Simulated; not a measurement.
# ZnGa2S4: the gap against volume

ZnGa2S4, I-42m, a = 5.192 Å, c = 10.798 Å. The structure is a Materials Project entry; whether it is the stable form wasn't checked. The program: r2SCAN, PAW, 500 eV, Γ-centred 8×8×8 mesh on 7 atoms, Gaussian smearing 0.02 eV; no spin polarisation. Shape and atoms are relaxed at each volume; x = ln(V/V0) with V0 = 20.788 Å³/atom. The gap is read at the mesh points alone.

```
      x gap y (eV)
-0.0619       2.681
-0.0305       2.588
 0.0000       2.488
 0.0296           ?
 0.0583       2.272
```

Problem. Fit a straight line to the other rows, give the volume deformation potential of the gap and its pressure coefficient, and predict the missing gap. B0 = 53.1 GPa.

Solution. Means x = -0.008525, y = 2.5072; Σ(Δx)² = 0.007870, ΣΔxΔy = -0.02693; the slope is their ratio. y = 2.4781 − 3.4222 x. The slope is the deformation potential a = dE_g/d ln V = -3.42 eV, and dE_g/dP = −a/B0 = 64.4 meV/GPa. At x = 0.0296 the fit asked for gives 2.377 eV. The run gave 2.382 eV, so the fit is 0.005 eV too low, within the rms miss on the fitted rows (0.008 eV).

Semilocal functionals give gaps under the measured ones; changes of the gap mostly carry over better.

Cost: 5 runs of about 17 core-minutes in all, on AMD EPYC 7R43 (Zen 3) (shared hosts).